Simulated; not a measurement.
**Y2MgSe4: ²⁵Mg NMR of the central transition**

Cell: a computed structure from the Materials Project (it need not be an observed phase), atoms as given.

```
CELL_PARAMETERS angstrom
-4.30362 4.30362 4.46949
4.30362 -4.30362 4.46949
4.30362 4.30362 -4.46949
ATOMIC_POSITIONS crystal
Y 0.87500 0.75642 0.38142
Y 0.50642 0.12500 0.88142
Y 0.37500 0.49358 0.61858
Y 0.24358 0.62500 0.11858
Mg 0.00000 0.00000 0.00000
Mg 0.75000 0.25000 0.50000
Se 0.50793 0.37826 0.26196
Se 0.75404 0.49207 0.87033
Se 0.11630 0.24596 0.73804
Se 0.62174 0.88370 0.12967
Se 0.24207 0.00404 0.37033
Se 0.99596 0.36630 0.23804
Se 0.63370 0.87174 0.62967
Se 0.12826 0.75793 0.76196
```

Sites (sets of like atoms) are named by element and the number of their first atom in this list.

Computed with an electronic-structure code: DFT, r2SCAN, plane waves and PAW (field gradients read without the response of the frozen cores, which leaves them typically 4 to 6 % off), scalar-relativistic, 500 eV cutoff, Γ-centred 5×5×5 k-points, Fermi–Dirac smearing 0.02 eV.

²⁵Mg has I = 5/2 and Q = 199.4 mb (Pyykkö 2018); at 35.2 T its Larmor frequency is ν₀ = 91.8 MHz. Only the quadrupole interaction is simulated: positions count from each site's isotropic chemical shift, and shift anisotropy, dipolar and J coupling are left out.

(1) Simulate the second-order pattern (static powder, Gaussian broadening 1 kHz) of site Mg (4 Se at 2.74 Å; also 4 Se at 3.31 Å).

## Answers

(1) The calculation gives C_Q = 9.51 MHz and η = 0.00, so ν_Q = 1.43 MHz and the centre of gravity lies at -64.4 ppm (-5.91 kHz).

```json
{"offset (kHz)": "-21.41", "height": "0"}
{"offset (kHz)": "-19.92", "height": "86"}
{"offset (kHz)": "-18.44", "height": "100"}
{"offset (kHz)": "-16.95", "height": "63"}
{"offset (kHz)": "-15.46", "height": "51"}
{"offset (kHz)": "-13.98", "height": "45"}
{"offset (kHz)": "-12.49", "height": "40"}
{"offset (kHz)": "-11.00", "height": "38"}
{"offset (kHz)": "-9.51", "height": "36"}
{"offset (kHz)": "-8.03", "height": "35"}
{"offset (kHz)": "-6.54", "height": "33"}
{"offset (kHz)": "-5.05", "height": "33"}
{"offset (kHz)": "-3.56", "height": "33"}
{"offset (kHz)": "-2.08", "height": "32"}
{"offset (kHz)": "-0.59", "height": "32"}
{"offset (kHz)": "0.90", "height": "26"}
{"offset (kHz)": "2.38", "height": "27"}
{"offset (kHz)": "3.87", "height": "29"}
{"offset (kHz)": "5.36", "height": "32"}
{"offset (kHz)": "6.85", "height": "36"}
{"offset (kHz)": "8.33", "height": "44"}
{"offset (kHz)": "9.82", "height": "71"}
{"offset (kHz)": "11.31", "height": "61"}
{"offset (kHz)": "12.80", "height": "0"}
```

An axis of threefold or higher order runs through Mg, so V_zz lies along it and η is zero.

The run behind this (14 atoms in its input) took 2.2 min of wall time on one thread of Intel Xeon Platinum 8488C (Sapphire Rapids), with a peak memory of 1.7 GiB. Launch command: `dft run input.yaml --threads 1 --pin off --max-ram 3072MiB --backend cpu --events-out ev --progress --plain --runs-dir out`. The host was shared, and the program was a development build.
